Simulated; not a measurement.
TiAl2: an elastic constant from a strain scan

Level of theory: DFT PBEsol, scalar-relativistic, plane waves, PAW. Settings: plane waves to 420 eV, k-mesh 14×14×12 (Γ-centred), Gaussian smearing 0.15 eV. No spin polarisation. Energies are free energies at this smearing, counted from the undisturbed cell; pressure is positive in compression.

The undisturbed cell (relaxed at this level; it needn't be the usual structure):

```
Ti Al
1.0
     1.95033   -6.02628    0.00000
     1.95033    6.02628    0.00000
     0.00000    0.00000    3.97242
Ti Al
2 4
Direct
  0.65622 0.34378 0.00000
  0.34378 0.65622 0.00000
  0.00000 0.00000 0.00000
  0.82710 0.17290 0.50000
  0.17290 0.82710 0.50000
  0.50000 0.50000 0.50000
```

The cell is strained by ε times the Voigt pattern (0, 0, 0, 1, 0, 0) (xx, yy, zz, yz, xz, xy; engineering shear) with fractional coordinates fixed. The cell holds 6 atoms in V0 = 93.38 Å³. The stress column is τ = (1/V0) dE/dε, got from the stress tensor σ (compression positive) at each point as −det(1 + εP) σ : P(1 + εP)⁻¹, with P the pattern as a tensor.

```csv
ε,ΔE (meV/atom),τ (GPa)
-0.0200,?,?
-0.0100,0.506,-1.043
0.0000,0.000,0.000
0.0050,0.126,0.522
0.0150,1.140,1.565
```

**Question.** Which combination of elastic constants does this scan measure, and how large is it?

**Answer.** For small ε, τ = τ0 + Kε with K = pᵀCp, which for this pattern is C44 in the Cartesian frame shown. The parabola through τ at ε = -0.0100, 0 and 0.0050 has slope K = 104 GPa at zero. The energies per cell, E = NΔE, of the same two points give K = 2[E(ε₊)/ε₊ − E(ε₋)/ε₋]/[(ε₊ − ε₋)V0] = 104 GPa, in agreement. These are clamped-ion values.

**Question.** Predict the withheld row at ε = -0.0200 from the harmonic law, and compare.

**Answer.** ΔE = V0(τ0 ε + Kε²/2)/N = 2.027 meV/atom and τ = -2.09 GPa. The calculation gives 2.027 meV/atom and -2.09 GPa, a miss of 0.01 meV/atom at most, so the harmonic law still holds here.

In a metal these slopes depend on the k mesh and the smearing.

Timing: 5 of the runs behind this (PBEsol single point; inputs of 6 atoms) took 42 s to 2.3 min of wall time each (median 2.2 min), on 1 to 2 threads of Arm Neoverse N1 or Intel Xeon at 2.5 GHz (Skylake/Cascade Lake). Launch command of the longest: `dft run input.yaml --threads 1 --pin off --max-ram 2560MiB --backend cpu --events-out ev --progress --plain --runs-dir out`. The hosts were shared, and the program was a development build.
